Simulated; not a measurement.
Runs of the program on HgS. The structure is cubic, space group F-43m (No. 216). The conventional cell has a = 5.852 Å, b = 5.852 Å, c = 5.852 Å, α = 90.00°, β = 90.00°, γ = 90.00°. Around Hg (site symmetry -43m) lie 4 S at 2.53 Å. S (site symmetry -43m) has 4 Hg at 2.53 Å as nearest neighbours. Measurements of this composition are mostly on another form, of space group No. 152.

```csv
task,level,cell,k mesh,cutoff (eV),smearing,basis error allowed,gap on the mesh (eV),pressure (GPa),relaxed volume (Å³/atom)
single point,PBE,as given,8 × 8 × 8,249,gaussian 0.02 eV,0.001 eV/atom,none,4.3,-
relaxation of cell and atoms,PBE+D4,relaxed,8 × 8 × 8,-,fermi-dirac 0.05 eV,0.001 eV/atom,-,0.0,25.88
single point,PBE,as given,8 × 8 × 8,249,gaussian 0.027 eV,0.001 eV/atom,none,4.3,-
relaxation of cell and atoms,PBEsol+D3(BJ),relaxed,8 × 8 × 8,-,fermi-dirac 0.05 eV,0.001 eV/atom,-,0.0,24.64
single point,PBE,as given,6 × 6 × 6,229,fermi-dirac 0.06 eV,0.002 eV/atom,none,4.3,-
elastic constants,LDA,as given,6 × 6 × 6,268,fermi-dirac 0.05 eV,0.001 eV/atom,none,(a),-
```

Alike in all rows: potentials or basis all-electron LAPW, scalar-relativistic; no spin polarisation.

Q: Fill in the values left out.

A: (a) -1.3.

Caveats: the k mesh is thin for a metal, which can move the energy by tens of meV per atom (some runs); a metal's response needs a denser mesh (some runs); elastic constants of metals need much finer meshes, so these are rough (some runs).

A k mesh can miss the band edges, and the runs leave out spin-orbit coupling on Hg.

A gap of «none» marks a metal or a gap under the smearing width.

The runs don't all hold the same shells in valence.

Wall times with 2 atoms in the input: PBE single point (3 runs), 8.7 to 20 s each; PBE+D4 cell relaxation, 36 s; PBEsol+D3(BJ) cell relaxation, 44 s; LDA elastic-constant run, 3.4 min. They ran on one thread of Arm Neoverse V1. Launch command: `dft run input.yaml --threads 1 --pin off --max-ram 3072MiB --backend cpu --events-out ev --progress --plain --runs-dir out`. Each time covers all that its run computed. The hosts were shared, so the times are rough. The program was a development build.
